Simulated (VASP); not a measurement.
# Sb2S3 (Stibnite) (Pnma) in VASP: notebook, part 2 of 2

VASP 6.6.1. The steps go on from the part before.

## Step 3: Relaxation of cell and atoms, PBEsol

This run uses another cell than the first one, of 23.59 Å³/atom, 0.968 times its volume.

The input, INCAR:

```
SYSTEM = Sb2S3
PREC = Accurate ; ENCUT = 600
EDIFF = 1E-7 ; ISMEAR = 0
SIGMA = 0.03 ; LREAL = .False.
LASPH = .True. ; NELM = 80
ALGO = Normal ; ISIF = 3
LWAVE = .False. ; LCHARG = .False.
GGA = PS ; IBRION = 2
NSW = 90 ; EDIFFG = -0.005
KPAR = 4
```

The input, KPOINTS:

```
regular mesh
0
Gamma
  4 8 4
  0 0 0
```

The input, POSCAR:

```
Sb2S3                                   
1.0
   11.2845302299      0.0000000000      0.0000000000
    0.0000000000      3.8296211943      0.0000000000
    0.0000000000     -0.0000000000     10.9181765805
  Sb              S             
     8    12
Direct
     0.4754480274759359    0.2500000000000000    0.3259066344764594
     0.0245519725240640    0.7500000000000000    0.8259066344764595
     0.9754480274759361    0.2500000000000000    0.1740933655235405
     0.5245519725240639    0.7500000000000000    0.6740933655235405
     0.3472530307959913    0.7500000000000000    0.0323188464540695
     0.1527469692040088    0.2500000000000000    0.5323188464540695
     0.8472530307959912    0.7500000000000000    0.4676811535459304
     0.6527469692040088    0.2500000000000000    0.9676811535459305
     0.2902209768917202    0.2500000000000000    0.1914533679309812
     0.2097790231082798    0.7500000000000000    0.6914533679309812
     0.7902209768917203    0.2500000000000000    0.3085466320690188
     0.7097790231082797    0.7500000000000000    0.8085466320690188
     0.5485236457442748    0.7500000000000000    0.1269945426137458
     0.9514763542557252    0.2500000000000000    0.6269945426137457
     0.0485236457442747    0.7500000000000000    0.3730054573862541
     0.4514763542557251    0.2500000000000000    0.8730054573862543
     0.3740520403601438    0.7500000000000000    0.4424432104455342
     0.1259479596398561    0.2500000000000000    0.9424432104455341
     0.8740520403601438    0.7500000000000000    0.0575567895544658
     0.6259479596398562    0.2500000000000000    0.5575567895544659
```

Potentials or basis: VASP PAW PBE potentials, release 64 (Sb, S).

Command:

```
cat potpaw_PBE.64/Sb/POTCAR potpaw_PBE.64/S/POTCAR > POTCAR
mpirun -np 4 vasp_std > vasp.out
```

OUTCAR:

```text
SYSTEM = Sb2S3
   PREC = Accurate
   ENCUT = 600
   EDIFF = 1E-7
   ISMEAR = 0
   LREAL = .False.
   LASPH = .True.
   NELM = 80
   ISIF = 3
   GGA = PS
   IBRION = 2
   NSW = 90
   EDIFFG = -0.005

 ion  position               nearest neighbor table
   1  0.475  0.250  0.326-   9 2.55  17 2.57  17 2.57  13 3.01  13 3.01  20 3.05
   2  0.025  0.750  0.826-  10 2.55  18 2.57  18 2.57  14 3.01  14 3.01  19 3.05
   3  0.975  0.250  0.174-  11 2.55  19 2.57  19 2.57  15 3.01  15 3.01  18 3.05
   4  0.525  0.750  0.674-  12 2.55  20 2.57  20 2.57  16 3.01  16 3.01  17 3.05
   5  0.347  0.750  0.032-  13 2.50   9 2.66   9 2.66  16 2.84  16 2.84
   6  0.153  0.250  0.532-  14 2.50  10 2.66  10 2.66  15 2.84  15 2.84
   7  0.847  0.750  0.468-  15 2.50  11 2.66  11 2.66  14 2.84  14 2.84
   8  0.653  0.250  0.968-  16 2.50  12 2.66  12 2.66  13 2.84  13 2.84
   9  0.290  0.250  0.191-   1 2.55   5 2.66   5 2.66
  10  0.210  0.750  0.691-   2 2.55   6 2.66   6 2.66
  11  0.790  0.250  0.309-   3 2.55   7 2.66   7 2.66
[... 402 lines left out ...]
  ext. energy  EPLUGINS =         0.00000000
  ---------------------------------------------------
  free energy    TOTEN  =       -94.90765923 eV

  energy without entropy =      -94.90765923  energy(sigma->0) =      -94.90765923

 E-fermi :   5.6889     XC(G=0):  -9.7829

 val. band max:        5.5453424002   @ k =   0.0000   0.0000   0.0000
 cond. band min:       6.7212726010   @ k =   0.0000   0.0000   0.2500
 fundamental gap:      1.1759302008
 Fermi energy:         5.6889437224

 k-point     1 :       0.0000    0.0000    0.0000
  band No.  band energies     occupation
      1      -8.8827      2.00000
      2      -8.5662      2.00000
      3      -8.0941      2.00000
      4      -7.9687      2.00000
      5      -7.8765      2.00000
      6      -7.6075      2.00000
[... 1669 lines left out ...]
     66       8.6816      0.00000
     67       8.9042      0.00000

 [... further k-points ...]
[... 5 lines left out ...]
  --------------------------------------------------------------------------------------
  -------------------------------------------------------------------------------------
  Total       -0.0412959      0.0206917     -0.0038607      0.0000000     -0.0000000      0.0000000
  in kB       -0.1402890      0.0702930     -0.0131154      0.0000000     -0.0000000      0.0000000
  external PRESSURE =      -0.0277038 kB  Pullay stress =       0.0000000 kB
[... 35 lines left out ...]
  FREE ENERGIE OF THE ION-ELECTRON SYSTEM (eV)
  ---------------------------------------------------
  free  energy   TOTEN  =       -94.9076592251 eV

  energy  without entropy=      -94.9076592251  energy(sigma->0) =      -94.90765923

 reached required accuracy - stopping structural energy minimisation
```

OSZICAR:

```text
N       E                     dE             d eps       ncg     rms          rms(c)
DAV:   1     0.802293736046E+03    0.80229E+03   -0.46888E+04  6030   0.158E+03
DAV:   2     0.217087437707E+01   -0.80012E+03   -0.77548E+03  7320   0.248E+02
DAV:   3    -0.946841395180E+02   -0.96855E+02   -0.94638E+02  7409   0.930E+01
[... 37 lines left out ...]
DAV:   2    -0.949076617471E+02   -0.97452E-05   -0.15606E-04  7612   0.396E-02    0.125E-02
DAV:   3    -0.949076606401E+02    0.11070E-05   -0.45019E-06  7414   0.755E-03    0.824E-03
DAV:   4    -0.949076597265E+02    0.91354E-06   -0.99087E-07  7196   0.312E-03    0.301E-03
DAV:   5    -0.949076593146E+02    0.41191E-06   -0.20720E-07  4457   0.165E-03    0.142E-03
DAV:   6    -0.949076592251E+02    0.89492E-07   -0.83123E-08  3916   0.942E-04
   4 F= -.94907659E+02 E0= -.94907659E+02  d E =-.180566E-04
```

CONTCAR:

```text
Sb2S3
   1.00000000000000
    11.2851787811022408    0.0000000000000000    0.0000000000000000
     0.0000000000000000    3.8283747693338999    0.0000000000000000
     0.0000000000000000    0.0000000000000000   10.9162014194984316
  Sb              S
     8    12
Direct
     0.4754810993204329    0.2500000000000000    0.3259465315423697
     0.0245189006795671    0.7500000000000000    0.8259465315423696
     0.9754810993204328    0.2500000000000000    0.1740534684576303
     0.5245189006795672    0.7500000000000000    0.6740534684576304
     0.3472279805603751    0.7500000000000000    0.0322852916109325
     0.1527720194396249    0.2500000000000000    0.5322852916109325
[... 12 lines left out ...]
     0.8740927151703907    0.7500000000000000    0.0575699863256035
     0.6259072848296093    0.2500000000000000    0.5575699863256034

  0.00000000E+00  0.00000000E+00  0.00000000E+00
  0.00000000E+00  0.00000000E+00  0.00000000E+00
  0.00000000E+00  0.00000000E+00  0.00000000E+00
  0.00000000E+00  0.00000000E+00  0.00000000E+00
  0.00000000E+00  0.00000000E+00  0.00000000E+00
  0.00000000E+00  0.00000000E+00  0.00000000E+00
[... 12 lines left out ...]
  0.00000000E+00  0.00000000E+00  0.00000000E+00
  0.00000000E+00  0.00000000E+00  0.00000000E+00
```

Wall time 21 min (4 MPI ranks of AMD EPYC 7R43 (Zen 3), shared host); peak memory 1.4 GiB.

Results:

| Property | Result |
| --- | --- |
| Free energy | -94.9077 eV |
| Relaxed volume | 23.58 Å³/atom |
| Relaxed cell | a = 11.285 Å, b = 3.828 Å, c = 10.916 Å, α = 90.00°, β = 90.00°, γ = 90.00° |
| Space group after relaxing (to 0.05 Å) | Pnma (No. 62) |
| Energy gained by relaxing | 0.0 meV/atom |
| Ionic steps | 4 |
| Pressure after relaxing | 0.0 GPa |
| Largest force after relaxing | 0.004 eV/Å |
| Band gap on the k mesh | 1.18 eV, indirect (least direct gap 1.19 eV) |

Forces on the atoms (eV/Å):
```
Sb   0.002  0.000 -0.002
Sb  -0.002  0.000 -0.002
Sb   0.002  0.000  0.002
Sb  -0.002  0.000  0.002
Sb  -0.001  0.000 -0.001
Sb   0.001  0.000 -0.001
Sb  -0.001  0.000  0.001
Sb   0.001  0.000  0.001
S   -0.001  0.000  0.003
S    0.001  0.000  0.003
S   -0.001  0.000 -0.003
S    0.001  0.000 -0.003
S   -0.001  0.000 -0.003
S    0.001  0.000 -0.003
S   -0.001  0.000  0.003
S    0.001  0.000  0.003
S    0.002  0.000  0.002
S   -0.002  0.000  0.002
S    0.002  0.000 -0.002
S   -0.002  0.000 -0.002
```

Final structure:
```
Sb S
1.0
    11.28518    0.00000    0.00000
     0.00000    3.82837    0.00000
     0.00000    0.00000   10.91620
Sb S
8 12
Direct
  0.47548 0.25000 0.32595
  0.02452 0.75000 0.82595
  0.97548 0.25000 0.17405
  0.52452 0.75000 0.67405
  0.34723 0.75000 0.03229
  0.15277 0.25000 0.53229
  0.84723 0.75000 0.46771
  0.65277 0.25000 0.96771
  0.29017 0.25000 0.19146
  0.20983 0.75000 0.69146
  0.79017 0.25000 0.30854
  0.70983 0.75000 0.80854
  0.54855 0.75000 0.12694
  0.95145 0.25000 0.62694
  0.04855 0.75000 0.37306
  0.45145 0.25000 0.87306
  0.37409 0.75000 0.44243
  0.12591 0.25000 0.94243
  0.87409 0.75000 0.05757
  0.62591 0.25000 0.55757
```

Caveat: the PAW data sets were made with another functional, which shifts forces and pressure a little; spin-orbit coupling is left out, which moves the levels of the heavy elements.
